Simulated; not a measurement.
Si under changes of volume

One of the cells (14.668 Å³/atom); the others are scaled copies at fixed shape and fractional positions:

```
CELL_PARAMETERS angstrom
2.62054 0.00000 0.00000
-1.31027 2.26946 0.00000
0.00000 0.00000 2.46635
ATOMIC_POSITIONS crystal
Si 0.00000 0.00000 0.00000
```

This isn't the form of Si at room conditions, which is diamond.

```yaml
Program: an electronic-structure code
Functional: HSE06
Potentials_or_basis: built-in PAW
Cutoff: "420 eV (not typed: the program's choice for these potentials)"
k_mesh: 8 × 8 × 6
Occupations: fermi-dirac, width 0.05 eV
Spin: no spin polarisation
```

| volume (Å³/atom) | energy over the lowest point (meV/atom) | pressure (GPa) |
| --- | --- | --- |
| 13.788 | ? | ? |
| 14.081 | 9.28 | 5.6 |
| 14.375 | 2.02 | 2.6 |
| 14.668 | 0.00 | 0.0 |
| 14.961 | 2.58 | -2.2 |
| 15.255 | 9.00 | -4.0 |
| 15.548 | 18.14 | -5.4 |

Question: What does the run at 13.788 Å³/atom give?

Answer: Energy over the lowest point 22.40 meV/atom; pressure 8.9 GPa.

Worked out: A Birch-Murnaghan fit of order 3 (a polynomial in V^(-2/3)) to the other rows has its minimum at 14.64 Å³/atom with B0 = V·E''(V) = 125 GPa (rough, since the energies scatter) at fixed shape and positions, which overstates the stiffness. It gives 23.15 meV/atom at 13.788 Å³/atom, against the run's 22.40, and -dE/dV = 9.6 GPa, against 8.9.

Energies are extrapolated to zero smearing.

Caveats: all runs use coarse meshes; the PAW data sets come from PBE, with cores solved anew for the run's functional, which leaves a small shift of forces and pressure; the thresholds are loose for stress.

Timing: 7 timed runs behind this (HSE06 single point) took 6.5 to 13 s of wall time each (median 10 s), on one NVIDIA H100 GPU, with 2 threads of AMD EPYC 7R13 (Zen 3). The hosts were shared with other jobs. The program was a development build.
